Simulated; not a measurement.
# SrMg2Sb2 from LDA upwards

The starting cell is an entry of the Crystallography Open Database (1977):

```
CELL_PARAMETERS angstrom
4.70000 0.00000 0.00000
-2.35000 4.07032 0.00000
0.00000 0.00000 7.83000
ATOMIC_POSITIONS crystal
Sr 0.00000 0.00000 0.00000
Mg 0.33333 0.66667 0.62860
Mg 0.66667 0.33333 0.37140
Sb 0.33333 0.66667 0.25710
Sb 0.66667 0.33333 0.74290
```

Atoms and cell were relaxed at zero pressure with plane-wave PAW DFT (one set of PAW datasets, made under PBE, for all functionals; 420 eV; 6×6×4 Γ-centred mesh, fermi-dirac occupations of width 0.020 eV; no spin polarisation, no spin-orbit coupling, no dispersion correction), keeping the symmetry (P-3m1, No. 164).

**Question.** Which functional gives the smallest cell, and how wide is the spread?

**Answer.** The relaxed conventional cells:

```tsv
functional	a (Å)	c (Å)	volume (Å³/atom)	formation energy (eV/atom)
LDA	4.644	7.650	28.58	-0.805
PBEsol	4.696	7.747	29.59	-0.767
PBE	4.748	7.876	30.75	-0.766
the entry	4.700	7.830	29.96	–
```

LDA gives the smallest volume and PBE the largest, 7.6 % more, the usual order, since LDA overbinds and PBE's gradient terms loosen the lattice. Against the entry's volume: LDA -4.6 %, PBEsol -1.2 %, PBE +2.6 %; PBEsol comes nearest. The formation energies span 0.04 eV an atom, lowest under LDA.

Caveats: each relaxation keeps the start's symmetry, so a distorted cell may lie lower; computed cells are at 0 K with fixed nuclei, while the entry holds thermal expansion, often some tenths of a per cent in volume and more in soft crystals; formation energies are at zero smearing against the elements' usual phases under the same functional, gases as free molecules, uncorrected.

Timing: 4 timed runs behind this (inputs of 5 atoms) took 19 to 41 s of wall time each, on 2 threads of Intel Xeon Platinum 8259CL (Skylake/Cascade Lake). Launch command: `dft run input.yaml --threads 2 --pin off --max-ram 5632MiB --backend cpu --events-out ev --progress --plain --runs-dir out`. The hosts were shared, so the times are rough. The program was a development build.
